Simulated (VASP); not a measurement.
A run of VASP 6.6.1 is set up as follows.

INCAR

```
SYSTEM = MgO2
PREC = Accurate ; ENCUT = 520
EDIFF = 1E-7 ; ISMEAR = 0
SIGMA = 0.01 ; LREAL = .FALSE.
LASPH = .TRUE. ; NELM = 100
ALGO = Fast ; ISIF = 2
LWAVE = .FALSE. ; LCHARG = .TRUE.
LELF = .TRUE. ; LVHAR = .TRUE.
NBANDS = 40
```

File KPOINTS:

```
Automatic mesh
0
G
  5 5 5
  0 0 0
```

POSCAR

```
MgO2
1.0
    4.5474269155      0.0000000000      0.0000000000
    0.0000000000      4.5474269155      0.0000000000
    0.0000000000      0.0000000000      4.5474269155
Mg O
4 8
Direct
    0.0000000000      0.5000000000      0.5000000000
    0.5000000000      0.5000000000      0.0000000000
    0.5000000000      0.0000000000      0.5000000000
    0.0000000000      0.0000000000      0.0000000000
    0.4090435625      0.0909564375      0.9090435625
    0.0909564375      0.9090435625      0.4090435625
    0.9090435625      0.4090435625      0.0909564375
    0.5909564375      0.5909564375      0.5909564375
    0.4090435625      0.4090435625      0.4090435625
    0.0909564375      0.5909564375      0.9090435625
    0.9090435625      0.0909564375      0.5909564375
    0.5909564375      0.9090435625      0.0909564375
```

Potentials or basis: VASP PAW LDA potentials, release 64 (Mg, O).

Run with:

```sh
$ cat potpaw_LDA.64/Mg/POTCAR potpaw_LDA.64/O/POTCAR > POTCAR
$ mpirun -np 1 vasp_std > vasp.out
```

**Question.** Estimate the pressure.

**Answer.** 29.8 GPa.

**Question.** What does it give for the largest force?

**Answer.** 0.325 eV/Å.

**Question.** Predict the band gap on the k mesh.

**Answer.** 4.67 eV, indirect (least direct gap 4.82 eV).

Forces on the atoms (eV/Å):
```
Mg   0.000  0.000  0.000
Mg   0.000  0.000  0.000
Mg   0.000  0.000  0.000
Mg   0.000  0.000  0.000
O   -0.188  0.188 -0.188
O    0.188 -0.188 -0.188
O   -0.188 -0.188  0.188
O    0.188  0.188  0.188
O   -0.188 -0.188 -0.188
O    0.188  0.188 -0.188
O   -0.188  0.188  0.188
O    0.188 -0.188  0.188
```

Caveat: the pressure on the cell as given is tens of GPa; an odd mesh through Γ misses points on the zone boundary, where band edges often lie.

The LDA single point behind this (12 atoms in its input) took 21 s of wall time on one MPI rank of Intel Xeon 6975P-C (Granite Rapids). The host was shared with other jobs.
